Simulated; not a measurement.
## La2O3: the effect of functional

The system is La2O3.

```xyz
5
Lattice="3.9308 0.0000 0.0000 -1.9654 3.4042 0.0000 0.0000 0.0000 6.1120" Properties=species:S:1:pos:R:3 pbc="T T T"
La    0.0000    2.2694    1.5050
La    1.9654    1.1347    4.6070
O     0.0000    0.0000    0.0000
O     0.0000    2.2694    3.9477
O     1.9654    1.1347    2.1643
```

The cell is a database's computed one.

Alike in all runs:

* Program: an electronic-structure code
* Task: band structure
* Potentials or basis: all-electron LAPW, scalar-relativistic
* Basis error allowed: 0.002 eV/atom
* k mesh: 8 × 8 × 5
* Occupations: fermi-dirac, width 0.05 eV
* Spin: no spin polarisation

One run gave: gap on the mesh 3.81 eV; pressure -3.0 GPa; largest force 0.09 eV/Å. Which functional did it use?
A. PBE
B. LDA
C. r2SCAN
D. PBEsol

D.

```csv
functional,cutoff,gap on the mesh (eV),pressure (GPa),largest force (eV/Å)
r2SCAN,259 eV,4.30,0.6,0.04
PBE,259 eV,3.88,1.9,0.02
PBEsol,258 eV,3.81,-3.0,0.09
LDA,258 eV,3.78,-6.3,0.17
```

Caveats: spin-orbit coupling is left out, which moves the levels of the heavy elements.

A k mesh can miss the band edges.

Not every run made on this cell is shown here.

Wall time of the runs with 5 atoms in the input: LDA band structure, 19 s; PBE band structure, 21 s; PBEsol band structure, 23 s; r2SCAN band structure, 24 s. They ran on 4 threads of AMD EPYC 7R43 (Zen 3). Each time covers all that its run computed. The hosts were shared, so the times are rough. The program was a development build.
